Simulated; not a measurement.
SnAs:

```
Sn As
1.0
     0.00000    2.84050    2.84050
     2.84050    0.00000    2.84050
     2.84050    2.84050    0.00000
Sn As
1 1
Cartesian
  0.0000 0.0000 0.0000
  2.8405 2.8405 2.8405
```

Base run:

| Item | Value |
| --- | --- |
| Program | unnamed code |
| Functional | LDA |
| Potentials or basis | built-in PAW |
| Cutoff | 420 eV (not typed: the program's choice for these potentials) |
| k mesh | 8 × 8 × 8 |
| Occupations | gaussian, width 0.02 eV |
| Spin | no spin polarisation |

Its results: band gap on the k mesh none (metal or under the smearing width); pressure -0.3 GPa.

After a change of settings the same cell gave: band gap on the k mesh none (metal or under the smearing width); pressure 6.6 GPa. Which change was it?
A. functional from LDA to RPBE
B. functional from LDA to BLYP; occupations from gaussian, width 0.02 eV to fermi-dirac, width 0.05 eV
C. functional from LDA to r2SCAN; cutoff from 420 eV (not typed: the program's choice for these potentials) to 500 eV (not typed: the program's choice for these potentials); occupations from gaussian, width 0.02 eV to fermi-dirac, width 0.05 eV

A.

RPBE binds less tightly than LDA, so the same cell stands under more pressure.

Caveats: the PAW data sets come from PBE, with cores solved anew for the run's functional, which leaves a small shift of forces and pressure.

Runs at the PBE level aren't shown here.

Wall times with 2 atoms in the input: LDA single point, 0.66 s; RPBE single point, 0.69 s; BLYP band structure, 2 s; r2SCAN band structure, 4.8 s. They ran on 2 threads of Arm Neoverse V2 or Intel Xeon Platinum 8375C (Ice Lake). Each time covers all that its run computed. The hosts were shared, and the program was a development build.
